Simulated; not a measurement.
Wanted: the native input for a run.

```yaml
Task: band structure
Functional: LDA
Potentials_or_basis: built-in PAW
Cutoff: "420 eV (not typed: the program's choice for these potentials)"
k_mesh: 8 × 8 × 8
Occupations: fermi-dirac, width 0.05 eV
Spin: no spin polarisation
Path: "[[\"G\", \"X\", \"W\", \"K\", \"G\", \"L\", \"U\", \"W\", \"L\", \"K\"], [\"U\", \"X\"]]"
Points_for_each_segment_of_the_path: 14
```

Crystal: BaO.

```
Ba O
1.0
     0.00000    2.75000    2.75000
     2.75000    0.00000    2.75000
     2.75000    2.75000    0.00000
Ba O
1 1
Direct
  0.00000 0.00000 0.00000
  0.50000 0.50000 0.50000
```

One way to write it, as run:

input.yaml

```yaml
crystal:
  lattice:
    - [0.0, 2.75, 2.75]
    - [2.75, 0.0, 2.75]
    - [2.75, 2.75, 0.0]
  atoms:
    - { symbol: Ba, position: [0.0, 0.0, 0.0] }
    - { symbol: O, position: [0.5, 0.5, 0.5] }
hamiltonian:
  xc: lda
  pseudopotentials: { kind: paw }
kpoints:
  mp_grid: { grid: [8, 8, 8] }
  band_path:
    path:
      - [[0.0, 0.0, 0.0], [0.5, 0.0, 0.5], [0.5, 0.25, 0.75], [0.375, 0.375, 0.75], [0.0, 0.0, 0.0], [0.5, 0.5, 0.5], [0.625, 0.25, 0.625], [0.5, 0.25, 0.75], [0.5, 0.5, 0.5], [0.375, 0.375, 0.75]]
      - [[0.625, 0.25, 0.625], [0.5, 0.0, 0.5]]
    npoints: 14
scf:
  occupations: { method: fermi_dirac, width: 0.05 }
  n_extra_bands: 6
output:
  forces: true
  stress: true
  eigenvalues: true
  fatbands: true
```

Potentials or basis: built-in PAW.

The run is started by

```console
$ dft run input.yaml --threads 2 --pin off --max-ram 5632MiB --backend cpu --events-out ev --progress --plain --runs-dir out
```

It gave:

The pressure is -2.9 GPa, the band gap on the k mesh is 1.83 eV, direct and the band gap along the path is 1.83 eV, direct.

Caveat: the pressure holds a Pulay correction of +0.4 GPa for the finite cutoff; spin-orbit coupling is left out, which moves the levels of the heavy elements; the PAW data sets come from PBE, with cores solved anew for the run's functional, which leaves a small shift of forces and pressure.

It took 1.9 s on 2 threads of Arm Neoverse V2 (shared host), peak memory 0.29 GiB.
